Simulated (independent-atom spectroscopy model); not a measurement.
# Zn₁₃Fe: microprobe k-ratios

Material: Zn₁₃Fe, density 7.328 g/cm³ (from a cell in the Crystallography Open Database). Simulated microprobe data: single-scattering Monte Carlo (8000 tracks, Dirac elastic cross sections, Joy-Luo stopping), k-ratios against notional pure-element standards, absorption on the way out, no fluorescence or Coster-Kronig feeding. H to Be give no line.

Beam 25 keV at normal incidence, take-off angle 52.5°.

```
 line  mass share (%)  k-ratio  k / mass fraction  escaping fraction  mean depth (nm)
Zn Kα            93.8    0.930               0.99               0.98              450
Fe Kα             6.2   0.0621               1.01               0.95              490
```

Run: 0.75 s of CPU time on 1 thread of Intel(R) Xeon(R) Processor @ 2.60GHz (shared host), peak memory 0.87 GiB. The time includes the standards where they had not yet been cached.
